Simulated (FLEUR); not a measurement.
# NaBi (P4/mmm) in FLEUR: notebook

One crystal, NaBi, is run at these levels: BLYP; tasks: band structure, equation of state.

Everything below comes from runs of FLEUR MaX-R8.1 (later development tree). Logs are shortened: lines on timing, memory, paths and dates and some standing lists are left out, and cuts for length are marked.

## 1. The crystal as given

Symmetry: P4/mmm, No. 123, tetragonal system. Conventional cell: a = 3.405 Å, b = 3.405 Å, c = 4.867 Å, α = 90.00°, β = 90.00°, γ = 90.00°. Bi (site symmetry 4/mmm) has 4 Bi at 3.41 Å and 8 Na at 3.42 Å as nearest neighbours. Na (site symmetry 4/mmm) is surrounded by 4 Na at 3.41 Å and 8 Bi at 3.42 Å.

The cell is a database's computed one.

## 2. Band structure, BLYP

Contents of inp.xml:

```xml
<?xml version="1.0" encoding="UTF-8" standalone="no"?>
<fleurInput fleurInputVersion="0.39">
   <comment>
      NaBi                                                                                                
   </comment>
   <calculationSetup>
      <cutoffs Kmax="4.1" Gmax="12.7" GmaxXC="12.7" numbands="0"/>
      <scfLoop itmax="60" minDistance="0.00001" maxIterBroyd="15" imix="Anderson" alpha="0.05" precondParam="0.0" spinf="2.0" sdNocoIR="T"/>
      <coreElectrons ctail="T" frcor="F" kcrel="0" coretail_lmax="0"/>
      <xcFunctional name="LibXC" relativisticCorrections="F">
         <LibXCName exchange="gga_x_b88" correlation="gga_c_lyp"/>
      </xcFunctional>
      <magnetism jspins="1"/>
      <soc l_soc="F" theta="0.0" phi="0.0" spav="F"/>
      <expertModes spex="0" secvar="F"/>
      <geometryOptimization l_f="F" forcealpha="1.0" forcemix="BFGS" epsdisp="0.00001" epsforce="0.00001"/>
      <ldaU l_linMix="F" mixParam="0.05" spinf="1.0"/>
   </calculationSetup>
   <cell>
      <bzIntegration valenceElectrons="30.0" mode="hist" fermiSmearingEnergy="0.00183747">
         <kPointListSelection listName="default-1"/>
         <!-- k-points included here -->
         <xi:include xmlns:xi="http://www.w3.org/2001/XInclude" href="kpts.xml"> </xi:include>
[... 33 lines left out ...]
            <valenceConfig>(2s1/2) (2p1/2) (2p3/2) (3s1/2)</valenceConfig>
            <stateOccupation state="(3s1/2)" spinUp="0.500000" spinDown="0.500000"/>
         </electronConfig>
         <energyParameters s="3" p="2" d="3" f="4"/>
         <lo type="SCLO" l="0" n="2" eDeriv="0"/>
         <lo type="HELO" l="1" n="3" eDeriv="0"/>
         <lo type="HELO" l="1" n="3" eDeriv="1"/>
         <lo type="SCLO" l="2" n="3" eDeriv="2"/>
         <lo type="SCLO" l="3" n="4" eDeriv="2"/>
      </species>
   </atomSpecies>
   <atomGroups>
      <atomGroup species="Bismuth (Bi)">
         <relPos label="                   1">.0000000000 .0000000000 .0000000000</relPos>
         <force calculate="T" relaxXYZ="TTT"/>
      </atomGroup>
      <atomGroup species="Sodium (Na)">
         <relPos label="                   2">1.000/2.000 1.000/2.000 1.000/2.000</relPos>
         <force calculate="T" relaxXYZ="TTT"/>
      </atomGroup>
   </atomGroups>
   <output dos="F" band="F" slice="F">
      <checks vchk="F" cdinf="F"/>
      <bandDOS minEnergy="-.5*Htr" maxEnergy="0.5*Htr" sigma="0.015" storeEVData="T"/>
      <vacuumDOS vacdos="F" integ="F" star="F" nstars="0" locx1="0.0" locy1="0.0" locx2="0.0" locy2="0.0" nstm="0" tworkf="0.0"/>
      <unfoldingBand unfoldBand="F" supercellX="1" supercellY="1" supercellZ="1"/>
      <plotting iplot="0" polar="F">
         <plot TwoD="T" vec1="  1.0  0.0  0.0" vec2="  0.0  1.0  0.0" vec3="  0.0  0.0  1.0" zero="  0.0  0.0  0.0" file="plot"/>
      </plotting>
      <chargeDensitySlicing numkpt="0" minEigenval="0.0" maxEigenval="0.0" nnne="0" pallst="F"/>
      <specialOutput eonly="F"/>
      <moessbauerParams electricFieldGradient="T" isomerShift="T" coreHyperfine="T" valenceHyperfine="T"/>
      <magneticCircularDichroism mcd="F" energyLo="-10.0" energyUp="0.0"/>
   </output>
  <!-- We include the file relax.xml here to enable relaxations (see documentation) -->
  <xi:include xmlns:xi="http://www.w3.org/2001/XInclude" href="relax.xml"> <xi:fallback/> </xi:include>
</fleurInput>
```

Contents of crystal.txt:

```
NaBi
&input cartesian=F /
3.4052036200  0.0000000000  0.0000000000
0.0000000000  3.4052036200  0.0000000000
0.0000000000  0.0000000000  4.8671386200
1.8897261246
1.0 1.0 1.0

2
83 0.0000000000  0.0000000000  0.0000000000
11 0.5000000000  0.5000000000  0.5000000000

&kpt div1=8 div2=8 div3=6 gamma=T /
```

Contents of inp.xml (bands):

```
<?xml version="1.0" encoding="UTF-8" standalone="no"?>
<fleurInput fleurInputVersion="0.39">
   <comment>
      NaBi                                                                                                
   </comment>
   <calculationSetup>
      <cutoffs Kmax="4.1" Gmax="12.7" GmaxXC="12.7" numbands="0"/>
      <scfLoop itmax="60" minDistance="0.00001" maxIterBroyd="15" imix="Anderson" alpha="0.05" precondParam="0.0" spinf="2.0" sdNocoIR="T"/>
      <coreElectrons ctail="T" frcor="F" kcrel="0" coretail_lmax="0"/>
      <xcFunctional name="LibXC" relativisticCorrections="F">
         <LibXCName exchange="gga_x_b88" correlation="gga_c_lyp"/>
      </xcFunctional>
      <magnetism jspins="1"/>
      <soc l_soc="F" theta="0.0" phi="0.0" spav="F"/>
      <expertModes spex="0" secvar="F"/>
      <geometryOptimization l_f="F" forcealpha="1.0" forcemix="BFGS" epsdisp="0.00001" epsforce="0.00001"/>
      <ldaU l_linMix="F" mixParam="0.05" spinf="1.0"/>
   </calculationSetup>
   <cell>
      <bzIntegration valenceElectrons="30.0" mode="hist" fermiSmearingEnergy="0.00183747">
         <kPointListSelection listName="path-1"/>
         <!-- k-points included here -->
[... 34 lines left out ...]
            <valenceConfig>(2s1/2) (2p1/2) (2p3/2) (3s1/2)</valenceConfig>
            <stateOccupation state="(3s1/2)" spinUp="0.500000" spinDown="0.500000"/>
         </electronConfig>
         <energyParameters s="3" p="2" d="3" f="4"/>
         <lo type="SCLO" l="0" n="2" eDeriv="0"/>
         <lo type="HELO" l="1" n="3" eDeriv="0"/>
         <lo type="HELO" l="1" n="3" eDeriv="1"/>
         <lo type="SCLO" l="2" n="3" eDeriv="2"/>
         <lo type="SCLO" l="3" n="4" eDeriv="2"/>
      </species>
   </atomSpecies>
   <atomGroups>
      <atomGroup species="Bismuth (Bi)">
         <relPos label="                   1">.0000000000 .0000000000 .0000000000</relPos>
         <force calculate="T" relaxXYZ="TTT"/>
      </atomGroup>
      <atomGroup species="Sodium (Na)">
         <relPos label="                   2">1.000/2.000 1.000/2.000 1.000/2.000</relPos>
         <force calculate="T" relaxXYZ="TTT"/>
      </atomGroup>
   </atomGroups>
   <output dos="F" band="T" slice="F">
      <checks vchk="F" cdinf="F"/>
      <bandDOS minEnergy="-.5*Htr" maxEnergy="0.5*Htr" sigma="0.015" storeEVData="T"/>
      <vacuumDOS vacdos="F" integ="F" star="F" nstars="0" locx1="0.0" locy1="0.0" locx2="0.0" locy2="0.0" nstm="0" tworkf="0.0"/>
      <unfoldingBand unfoldBand="F" supercellX="1" supercellY="1" supercellZ="1"/>
      <plotting iplot="0" polar="F">
         <plot TwoD="T" vec1="  1.0  0.0  0.0" vec2="  0.0  1.0  0.0" vec3="  0.0  0.0  1.0" zero="  0.0  0.0  0.0" file="plot"/>
      </plotting>
      <chargeDensitySlicing numkpt="0" minEigenval="0.0" maxEigenval="0.0" nnne="0" pallst="F"/>
      <specialOutput eonly="F"/>
      <moessbauerParams electricFieldGradient="T" isomerShift="T" coreHyperfine="T" valenceHyperfine="T"/>
      <magneticCircularDichroism mcd="F" energyLo="-10.0" energyUp="0.0"/>
   </output>
  <!-- We include the file relax.xml here to enable relaxations (see documentation) -->
  <xi:include xmlns:xi="http://www.w3.org/2001/XInclude" href="relax.xml"> <xi:fallback/> </xi:include>
</fleurInput>
```

Potentials or basis: all-electron, FLAPW.

Started as:

```bash
> inpgen -f crystal.txt -profile fastHighL
> # inp.xml edited to the form shown
> fleur_MPI
> fleur_MPI   # second run, on inp.xml (bands)
```

The log of the run:

```text
Welcome to FLEUR        (www.flapw.de)
      MaX-Release 8.1          (www.max-centre.eu)
 func_ids         131         106         131         106
The functional 'Becke 88' is an exchange functional, it belongs to the 'GGA' family and is defined in the reference(s):
[1] A. D. Becke.,  Phys. Rev. A 38, 3098 (1988)
The functional 'Lee, Yang & Parr' is a correlation functional, it belongs to the 'GGA' family and is defined in the reference(s):
[1] C. Lee, W. Yang, and R. G. Parr.,  Phys. Rev. B 37, 785 (1988)
[2] B. Miehlich, A. Savin, H. Stoll, and H. Preuss.,  Chem. Phys. Lett. 157, 200 (1989)
 Using same functional for VXC and EXC

 ========== k-point set info ==========
 Selected k-point list: default-1
 k-point list type: mesh
 8 x 8 x 6
 Number of k points: 60

 ------------Calculation Setup---------------------------
 Number of MPI-tasks      :            1
 Number of PE/node        :            1
 Number of OMP-threads    :            1
 Most efficient MPI parallelization for:
           1           2           3           4           5           6          10          12          15          20          30          60
 Additional eigenvalue parallelization possible
 Number of basis functions:          526
 Approximate size of matrices (H+S) per k-point:         0.004 GB
 --------------------------------------------------------
 Iteration:     1   Distance:      39.23320619 me/bohr^3
 Iteration:     2   Distance:      37.21631226 me/bohr^3
 Iteration:     3   Distance:       2.48254343 me/bohr^3
 Iteration:     4   Distance:       0.44168433 me/bohr^3
 Iteration:     5   Distance:       0.39063470 me/bohr^3
 Iteration:     6   Distance:       0.12447426 me/bohr^3
 Iteration:     7   Distance:       0.11219707 me/bohr^3
 Iteration:     8   Distance:       0.01753542 me/bohr^3
 Iteration:     9   Distance:       0.01474959 me/bohr^3
 Iteration:    10   Distance:       0.00308958 me/bohr^3
 Iteration:    11   Distance:       0.00300650 me/bohr^3
 Iteration:    12   Distance:       0.00125014 me/bohr^3
 Iteration:    13   Distance:       0.00026302 me/bohr^3
 Iteration:    14   Distance:       0.00015724 me/bohr^3
 Iteration:    15   Distance:       0.00002826 me/bohr^3
 Iteration:    16   Distance:       0.00002663 me/bohr^3
 Iteration:    17   Distance:       0.00000761 me/bohr^3

 ********************************************************************
 Run finished successfully
 Stop message:
   all done
 ********************************************************************
```

Run time: 100 s. Hardware: 1 thread of Arm Neoverse V1, shared host; peak memory 0.09 GiB.

Results:

* Free energy: -591705.4314 eV
* Band gap along the path: none (metal or under the smearing width)
* Valence electrons inside the program's atomic spheres: Bi 18.91; Na 8.28 (radii Bi 2.66, Na 2.66 bohr)

Levels at the corners of the path, in eV from the Fermi level:
```
point  band 13  band 14  band 15  band 16  band 17  band 18
    Γ   -11.90    -1.93     0.66     2.96     2.96     6.61
    X   -10.37    -4.15    -0.30     3.29     4.51     4.79
    M    -8.91    -2.45    -2.45     1.50     2.75     5.87
    Γ   -11.90    -1.93     0.66     2.96     2.96     6.61
    Z   -11.73    -4.08     3.13     3.13     6.48     6.62
    R   -10.27    -3.78    -1.98     1.53     4.75     8.68
    A    -8.79    -2.24    -2.24    -0.17     3.45     3.83
    Z   -11.73    -4.08     3.13     3.13     6.48     6.62
    X   -10.37    -4.15    -0.30     3.29     4.51     4.79
    R   -10.27    -3.78    -1.98     1.53     4.75     8.68
    M    -8.91    -2.45    -2.45     1.50     2.75     5.87
    A    -8.79    -2.24    -2.24    -0.17     3.45     3.83
```

Core levels (eV from the Fermi level):
```
atom                                                                                                                                                                                                                                                     levels
1 Bi  1s1/2 -90527.9, 2s1/2 -16247.4, 2p1/2 -15608.4, 2p3/2 -13287.5, 3s1/2 -3918.0, 3p1/2 -3629.7, 3p3/2 -3110.0, 4s1/2 -895.7, 3d3/2 -2638.5, 3d5/2 -2528.4, 4p1/2 -770.5, 4p3/2 -642.3, 5s1/2 -152.8, 4d3/2 -438.9, 4d5/2 -415.0, 4f5/2 -150.9, 4f7/2 -145.4
2 Na                                                                                                                                                                                                                                              1s1/2 -1030.9
```

Caveat: spin-orbit coupling is left out, which moves the levels of the heavy elements.

## 3. Equation of state, BLYP, 26.53 Å³/atom (volume scaled by 0.94)

Changes to inp.xml since step 2:

```diff
@@ -26,3 +26,3 @@
       <xi:include xmlns:xi="http://www.w3.org/2001/XInclude" href="sym.xml"> </xi:include>
-      <bulkLattice scale="1.0">
+      <bulkLattice scale="0.9795861087">
          <bravaisMatrix>
```

Potentials or basis: all-electron, FLAPW.

Started as:

```bash
> inpgen -f crystal.txt -profile fastHighL
> # inp.xml edited to the form shown
> fleur_MPI
```

The log of the run:

```text
Welcome to FLEUR        (www.flapw.de)
      MaX-Release 8.1          (www.max-centre.eu)
 func_ids         131         106         131         106
The functional 'Becke 88' is an exchange functional, it belongs to the 'GGA' family and is defined in the reference(s):
[1] A. D. Becke.,  Phys. Rev. A 38, 3098 (1988)
The functional 'Lee, Yang & Parr' is a correlation functional, it belongs to the 'GGA' family and is defined in the reference(s):
[1] C. Lee, W. Yang, and R. G. Parr.,  Phys. Rev. B 37, 785 (1988)
[2] B. Miehlich, A. Savin, H. Stoll, and H. Preuss.,  Chem. Phys. Lett. 157, 200 (1989)
 Using same functional for VXC and EXC

 ========== k-point set info ==========
 Selected k-point list: default-1
 k-point list type: mesh
 8 x 8 x 6
 Number of k points: 60

 ------------Calculation Setup---------------------------
 Number of MPI-tasks      :            1
 Number of PE/node        :            1
 Number of OMP-threads    :            1
 Most efficient MPI parallelization for:
           1           2           3           4           5           6          10          12          15          20          30          60
 Additional eigenvalue parallelization possible
 Number of basis functions:          514
 Approximate size of matrices (H+S) per k-point:         0.004 GB
 --------------------------------------------------------
 Iteration:     1   Distance:      40.46967286 me/bohr^3
 Iteration:     2   Distance:      38.38943823 me/bohr^3
 Iteration:     3   Distance:       2.53964511 me/bohr^3
 Iteration:     4   Distance:       0.46643438 me/bohr^3
 Iteration:     5   Distance:       0.39765373 me/bohr^3
 Iteration:     6   Distance:       0.12688192 me/bohr^3
 Iteration:     7   Distance:       0.07664487 me/bohr^3
 Iteration:     8   Distance:       0.01755941 me/bohr^3
 Iteration:     9   Distance:       0.00745923 me/bohr^3
 Iteration:    10   Distance:       0.00226838 me/bohr^3
 Iteration:    11   Distance:       0.00167900 me/bohr^3
 Iteration:    12   Distance:       0.00161862 me/bohr^3
 Iteration:    13   Distance:       0.00042515 me/bohr^3
 Iteration:    14   Distance:       0.00039548 me/bohr^3
 Iteration:    15   Distance:       0.00008487 me/bohr^3
 Iteration:    16   Distance:       0.00008068 me/bohr^3
 Iteration:    17   Distance:       0.00002601 me/bohr^3
 Iteration:    18   Distance:       0.00001105 me/bohr^3
 Iteration:    19   Distance:       0.00000266 me/bohr^3

 ********************************************************************
 Run finished successfully
 Stop message:
   all done
 ********************************************************************
```

Wall time 95 s (1 thread of Arm Neoverse V1, shared host); peak memory 0.09 GiB.

Results:

```yaml
Free_energy: -591705.3561 eV
Band_gap_on_the_k_mesh: none (metal or under the smearing width)
Valence_electrons_inside_the_program's_atomic_spheres: Bi 18.95; Na 8.31 (radii Bi 2.66, Na 2.66 bohr)
```

Caveat: spin-orbit coupling is left out, which moves the levels of the heavy elements.

## 4. Equation of state, BLYP, 27.09 Å³/atom (volume scaled by 0.96)

Changes to inp.xml since step 3:

```diff
@@ -26,3 +26,3 @@
       <xi:include xmlns:xi="http://www.w3.org/2001/XInclude" href="sym.xml"> </xi:include>
-      <bulkLattice scale="0.9795861087">
+      <bulkLattice scale="0.9864848297">
          <bravaisMatrix>
```

Started as:

```bash
> inpgen -f crystal.txt -profile fastHighL
> # inp.xml edited to the form shown
> fleur_MPI
```

Wall time 95 s (1 thread of Arm Neoverse V1, shared host); peak memory 0.09 GiB.

Results (log left out):

| Property | Result |
| --- | --- |
| Free energy | -591705.3878 eV |
| Band gap on the k mesh | none (metal or under the smearing width) |
| Valence electrons inside the program's atomic spheres | Bi 18.94; Na 8.30 (radii Bi 2.66, Na 2.66 bohr) |

Caveat: spin-orbit coupling is left out, which moves the levels of the heavy elements.

## 5. Equation of state, BLYP, 28.22 Å³/atom

Changes to inp.xml since step 4:

```diff
@@ -26,3 +26,3 @@
       <xi:include xmlns:xi="http://www.w3.org/2001/XInclude" href="sym.xml"> </xi:include>
-      <bulkLattice scale="0.9864848297">
+      <bulkLattice scale="1.0000000000">
          <bravaisMatrix>
```

Started as:

```bash
> inpgen -f crystal.txt -profile fastHighL
> # inp.xml edited to the form shown
> fleur_MPI
```

Wall time 95 s (1 thread of Arm Neoverse V1, shared host); peak memory 0.09 GiB.

Results (log left out):

```yaml
Free_energy: -591705.4314 eV
Band_gap_on_the_k_mesh: none (metal or under the smearing width)
Valence_electrons_inside_the_program's_atomic_spheres: Bi 18.91; Na 8.28 (radii Bi 2.66, Na 2.66 bohr)
```

Caveat: spin-orbit coupling is left out, which moves the levels of the heavy elements.

## 6. Equation of state, BLYP, 29.35 Å³/atom (volume scaled by 1.04)

Changes to inp.xml since step 5:

```diff
@@ -26,3 +26,3 @@
       <xi:include xmlns:xi="http://www.w3.org/2001/XInclude" href="sym.xml"> </xi:include>
-      <bulkLattice scale="1.0000000000">
+      <bulkLattice scale="1.0131594038">
          <bravaisMatrix>
```

Potentials or basis: all-electron, FLAPW.

Started as:

```bash
> inpgen -f crystal.txt -profile fastHighL
> # inp.xml edited to the form shown
> fleur_MPI
```

Run time: 2 min. Hardware: 1 thread of Arm Neoverse V1, shared host; peak memory 0.09 GiB.

Results (log left out):

```yaml
Free_energy: -591705.4542 eV
Band_gap_on_the_k_mesh: none (metal or under the smearing width)
Valence_electrons_inside_the_program's_atomic_spheres: Bi 18.89; Na 8.26 (radii Bi 2.66, Na 2.66 bohr)
```

Caveat: spin-orbit coupling is left out, which moves the levels of the heavy elements.
